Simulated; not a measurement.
**Relaxation of NbW15S32**

Level of theory: DFT PBE, scalar-relativistic, plane waves, PAW. (420 eV cutoff, 2×2×2 k-mesh, shifted by half a step, Gaussian smearing of 0.01 eV, collinear spin)

What was changed: Nb on a W site (Wyckoff letter a), charge +0, atoms relaxed at the host's cell.

Spin-orbit coupling is left out, which matters for the bands and energies of heavy elements.

In a supercell of 48 atoms the defect feels its periodic images.

Command:

```bash
dft run input.yaml --threads 4 --pin off --max-ram 6144MiB --backend cpu --events-out ev --progress --plain --runs-dir out
```

Input:

```yaml
crystal:
  lattice:
    - [6.375494673, 3.6808935657, 7.4744489262]
    - [-6.375494673, 3.6808935657, 7.4744489262]
    - [0.0, -7.3617871314, 7.4744489262]
  atoms:
    - { symbol: Nb, position: [0.0006774492, 0.2506774492, 0.7506774492], spin: 0.143 }
    - { symbol: W, position: [0.0006774492, 0.5006774492, 0.5006774492] }
    - { symbol: W, position: [0.0006774492, 0.7506774492, 0.2506774492] }
    - { symbol: W, position: [0.2506774492, 0.0006774492, 0.7506774492] }
    - { symbol: W, position: [0.0006774492, 0.0006774492, 0.0006774492] }
    - { symbol: W, position: [0.2506774492, 0.2506774492, 0.5006774492] }
    - { symbol: W, position: [0.2506774492, 0.5006774492, 0.2506774492] }
    - { symbol: W, position: [0.5006774492, 0.7506774492, 0.7506774492] }
    - { symbol: W, position: [0.2506774492, 0.7506774492, 0.0006774492] }
    - { symbol: W, position: [0.5006774492, 0.0006774492, 0.5006774492] }
    - { symbol: W, position: [0.5006774492, 0.2506774492, 0.2506774492] }
    - { symbol: W, position: [0.7506774492, 0.5006774492, 0.7506774492] }
    - { symbol: W, position: [0.5006774492, 0.5006774492, 0.0006774492] }
    - { symbol: W, position: [0.7506774492, 0.7506774492, 0.5006774492] }
    - { symbol: W, position: [0.7506774492, 0.0006774492, 0.2506774492] }
    - { symbol: W, position: [0.7506774492, 0.2506774492, 0.0006774492] }
    - { symbol: S, position: [0.4040742748, 0.6540742748, 0.1540742748] }
    - { symbol: S, position: [0.4040742748, 0.9040742748, 0.9040742748] }
    - { symbol: S, position: [0.4040742748, 0.1540742748, 0.6540742748] }
    - { symbol: S, position: [0.6540742748, 0.4040742748, 0.1540742748] }
    - { symbol: S, position: [0.4040742748, 0.4040742748, 0.4040742748] }
    - { symbol: S, position: [0.6540742748, 0.6540742748, 0.9040742748] }
    - { symbol: S, position: [0.6540742748, 0.9040742748, 0.6540742748] }
    - { symbol: S, position: [0.9040742748, 0.1540742748, 0.1540742748] }
    - { symbol: S, position: [0.6540742748, 0.1540742748, 0.4040742748] }
    - { symbol: S, position: [0.9040742748, 0.4040742748, 0.9040742748], spin: 0.143 }
    - { symbol: S, position: [0.9040742748, 0.6540742748, 0.6540742748] }
    - { symbol: S, position: [0.1540742748, 0.9040742748, 0.1540742748] }
    - { symbol: S, position: [0.9040742748, 0.9040742748, 0.4040742748] }
    - { symbol: S, position: [0.1540742748, 0.1540742748, 0.9040742748], spin: 0.143 }
    - { symbol: S, position: [0.1540742748, 0.4040742748, 0.6540742748], spin: 0.143 }
    - { symbol: S, position: [0.1540742748, 0.6540742748, 0.4040742748] }
    - { symbol: S, position: [0.263948276, 0.513948276, 0.013948276] }
    - { symbol: S, position: [0.263948276, 0.763948276, 0.763948276] }
    - { symbol: S, position: [0.263948276, 0.013948276, 0.513948276] }
    - { symbol: S, position: [0.513948276, 0.263948276, 0.013948276] }
    - { symbol: S, position: [0.263948276, 0.263948276, 0.263948276] }
    - { symbol: S, position: [0.513948276, 0.513948276, 0.763948276] }
    - { symbol: S, position: [0.513948276, 0.763948276, 0.513948276] }
    - { symbol: S, position: [0.763948276, 0.013948276, 0.013948276] }
    - { symbol: S, position: [0.513948276, 0.013948276, 0.263948276] }
    - { symbol: S, position: [0.763948276, 0.263948276, 0.763948276], spin: 0.143 }
    - { symbol: S, position: [0.763948276, 0.513948276, 0.513948276] }
    - { symbol: S, position: [0.013948276, 0.763948276, 0.013948276] }
    - { symbol: S, position: [0.763948276, 0.763948276, 0.263948276] }
    - { symbol: S, position: [0.013948276, 0.013948276, 0.763948276], spin: 0.143 }
    - { symbol: S, position: [0.013948276, 0.263948276, 0.513948276], spin: 0.143 }
    - { symbol: S, position: [0.013948276, 0.513948276, 0.263948276] }
  host:
    lattice:
      - [1.5938736683, 0.9202233914, 7.4744489262]
      - [-1.5938736683, 0.9202233914, 7.4744489262]
      - [0.0, -1.8404467828, 7.4744489262]
    atoms:
      - { symbol: W, position: [0.0006774492, 0.0006774492, 0.0006774492] }
      - { symbol: S, position: [0.4040742748, 0.4040742748, 0.4040742748] }
      - { symbol: S, position: [0.263948276, 0.263948276, 0.263948276] }
basis:
  ecutwfc: 420
  xc_grid: 2
kpoints:
  mp_grid: { grid: [2, 2, 2], shift: [0.5, 0.5, 0.5] }
hamiltonian:
  xc: pbe
scf:
  occupations: { method: gaussian, width: 0.01 }
output:
  forces: true
  stress: false
  eigenvalues: true
  populations: true
  charged_corrections:
    defect_position: [0.00067745, 0.25067745, 0.75067745]
    epsilon: [[11.5894, 0.0, 0.0], [0.0, 11.5894, 0.0], [0.0, 0.0, 3.2073]]
  write_density: true
  write_potential: true
  elf: true
  volumetric_format: npy
magnetization:
  spin_polarized: true
relax:
  adjacent_minimum: "off"
  f_tol: 0.025
  max_steps: 45
```

F is the free energy.

Steps:

```
step F − F(1) (eV) largest force component (eV/Å)
   1         0.0000                           0.504
   2        -0.0247                           0.337
   3        -0.0846                           0.091
   4        -0.0878                           0.006
```

Relaxed structure:

```xyz
48
Lattice="6.3755 3.6809 7.4744 -6.3755 3.6809 7.4744 0.0000 -7.3618 7.4744" Properties=species:S:1:pos:R:3 pbc="T T T"
Nb   -1.5939   -4.6011    7.4896
W    -3.1886   -1.8198    7.4897
W    -4.7802    0.9210    7.4896
W     1.6121   -4.6107    7.4897
W     0.0174   -0.0110    0.0152
W     0.0008   -1.8198    7.4897
W    -1.5939    0.9259    7.4892
W    -1.5939   -0.9218   14.9641
W    -3.1828    3.6781    7.4892
W     3.1845   -1.8423    7.4900
W     1.5925    0.9210    7.4896
W     1.5756   -0.9298   14.9641
W    -0.0049    3.6781    7.4892
W     0.0032    1.8386   14.9645
W     4.7816    0.9239    7.4900
W     3.1703    3.6699    7.4897
S    -1.5939    2.7607    9.0620
S    -3.1758   -1.8458   16.5349
S     1.5924   -2.7615    9.0536
S     1.5832    2.7530    9.0605
S     0.0013    0.0131    9.0605
S    -0.0120   -1.8458   16.5349
S    -1.5939    0.9204   16.5322
S     4.7816    2.7623    9.0536
S     3.1879   -0.0001    9.0577
S     3.1477   -1.8635   16.5410
S     1.5953    0.9194   16.5280
S    -4.7710    2.7530    9.0605
S    -0.0002    3.6808   16.5322
S     0.0400   -5.5444    9.0666
S    -1.5939   -2.7145    9.0666
S    -3.1890    0.0131    9.0605
S    -1.5939    2.7607    5.9166
S    -3.1758   -1.8456   13.3931
S     1.5926   -2.7614    5.9259
S     1.5835    2.7529    5.9186
S     0.0016    0.0129    5.9186
S    -0.0120   -1.8456   13.3931
S    -1.5939    0.9206   13.3965
S     4.7816    2.7622    5.9259
S     3.1881   -0.0002    5.9220
S     3.1476   -1.8636   13.3871
S     1.5952    0.9195   13.4004
S    -4.7712    2.7529    5.9186
S    -0.0003    3.6807   13.3965
S     0.0402   -5.5445    5.9127
S    -1.5939   -2.7143    5.9127
S    -3.1893    0.0129    5.9186
```

The run converged. Time: 7.6 min on 4 threads of Arm Neoverse V2, with other jobs on the host, peak memory 4.6 GiB.